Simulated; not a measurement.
## Troubleshooting: Fe

System: Fe, a measured crystal structure (space group Im-3m); the cell holds 1 atom. Source: COD entry 9006588; the sample's temperature and pressure aren't taken into account, and it need not be the stable phase.

The calculation used an electronic-structure code, DFT, PBE, PAW, plane waves, scalar-relativistic.

```yaml
crystal:
  lattice:
    - [-1.4329, 1.4329, 1.4329]
    - [1.4329, -1.4329, 1.4329]
    - [1.4329, 1.4329, -1.4329]
  atoms:
    - { symbol: Fe, position: [0.0, 0.0, 0.0], spin: 4.0 }
magnetization:
  spin_polarized: true
hamiltonian:
  xc: pbe
  pseudopotentials: { kind: paw }
basis:
  ecutwfc: 420
kpoints:
  mp_grid: { grid: [12, 12, 12] }
scf:
  occupations: { method: fermi_dirac, width: 0.1 }
  lower_state_search: "off"
  max_iter: 5
output:
  forces: true
  stress: true
```

The starting density is a sum of atomic densities.

With one magnetic atom in the cell its copies can only be parallel; orders in a larger cell may lie lower. Only one magnetic start was run, with no search, so the state need not be the lowest.

Command:
```sh
dft run input.yaml --threads 2 --pin off --max-ram 5120MiB --backend cpu --events-out ev --progress --plain --runs-dir out
```

Time: 0.71 s on 2 threads of Arm Neoverse V2 (shared host), peak memory 0.22 GiB.

```
iteration  Harris–Foulkes energy + 4481 (eV)  largest residual (eV)  M (μB)  absolute moment (μB)
        1                             0.8217               9.20e-01    2.78                  2.84
        2                             0.7262               5.11e-01    2.71                  2.79
        3                             0.3818               7.25e-01    2.38                  2.51
        4                             0.5087               3.32e-03    2.27                  2.42
        5                             0.5066               3.79e-04    2.24                  2.38
```

The run ends with: did not converge after 5 iterations: magnetization_residual = 3.79e-4 (threshold 1.00e-7), under the density mixer `msr1`, which `scf.mixing.algorithm: auto` chose by the deck's other keys (type `scf.mixing.algorithm: msr1` to keep it) [...]

Question: Diagnose the failure and say what to change.

Answer: The run is cut off after 5 iterations, too early to settle (residual 9.2e-01 eV at the start, 3.8e-04 eV at the end). The test that isn't met at the end is that of the magnetisation (residual 3.79e-4 eV). The setting at fault is “iteration limit 5”: with the default settings (MSR1 mixing, preconditioner none) the same cell converges in 9 iterations, spin-polarised, site moments Fe1 2.29 μB, total 2.24 μB per cell, no gap on the k-mesh. The iteration limit is simply too low. Changes that cure it: iteration limit raised to 200 (9 iterations).
